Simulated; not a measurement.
CaPd2P2: pressure against volume

CaPd2P2, I4/mmm, a = 4.184 Å, c = 9.703 Å. The structure is a Materials Project entry; whether it is the stable form wasn't checked. The program: PBE, PAW, 420 eV, Γ-centred 12×12×12 mesh on 5 atoms, Gaussian smearing 0.10 eV; no spin polarisation. Shape and atoms are relaxed at each volume; pressure is positive in compression.

```
V (Å³/atom) P (GPa)
     14.945    19.14
     15.455    13.05
     15.964     7.94
     16.473     3.63
     16.983    -0.01
     17.492        ?
     18.002    -5.62
     18.681    -8.40
```

Task: Take V0 = 16.983 Å³/atom, count pressures from its P0 = -0.01 GPa, fit the third-order Birch–Murnaghan form to the other rows, and predict the missing pressure.

Result: With the Eulerian strain f = ½[(V0/V)^(2/3) − 1] and y = (P − P0)/[3f(1 + 2f)^(5/2)], the form is the line y = B0 + 1.5 B0 (B0′ − 4) f. Rows (f, y): 0.04448, 116.0; 0.03244, 114.7; 0.02106, 113.5; 0.01027, 112.3; -0.01905, 108.2; -0.03078, 106.5. Means f = 0.009737, y = 111.87; Σ(Δf)² = 0.004321, ΣΔfΔy = 0.5496; the slope is their ratio. y = 110.6 + 127.2 f GPa, so B0 = 110.6 GPa and B0′ = 4 + 2 × (127.2)/(3 × 110.6) = 4.77. At V = 17.492, f = -0.00975, y = 109.36 and P = -3.06 GPa. The run gave -3.06 GPa, the same to the digits shown.

Cost: 8 runs of about 11 core-minutes in all, on Intel Xeon Platinum 8488C (Sapphire Rapids) (shared hosts).